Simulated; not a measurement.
The system is BiAu.

```xyz
2
Lattice="2.2232 -2.2010 0.0000 2.2232 2.2010 0.0000 -0.1657 0.0000 5.7036" Properties=species:S:1:pos:R:3 pbc="T T T"
Bi   -0.0828    0.0000    2.8518
Au    0.0000    0.0000    0.0000
```

The cell comes from a database or a generator and needn't be the stable form of this composition.

Base run:

- Program: an electronic-structure code
- Functional: RPBE
- Potentials or basis: all-electron LAPW, scalar-relativistic
- Cutoff: 255 eV
- Density cutoff: 1020 eV
- Basis error allowed: 0.001 eV/atom
- k mesh: 9 × 9 × 5
- Occupations: fermi-dirac, width 0.05 eV
- Spin: no spin polarisation

Its results: pressure 2.2 GPa.

Q: The run is repeated on the same cell with these changes: functional from RPBE to PBEsol. What comes out?

A: Pressure -3.6 GPa.

PBEsol binds more tightly than RPBE, so the same cell stands under less pressure.

Not every run made on this cell is shown here.

Wall-clock times with 2 atoms in the input: RPBE band structure, 71 s; PBEsol band structure, 71 s. They ran on one thread of Arm Neoverse V1. Each time covers all that its run computed. The hosts were shared with other jobs. The program was a development build.
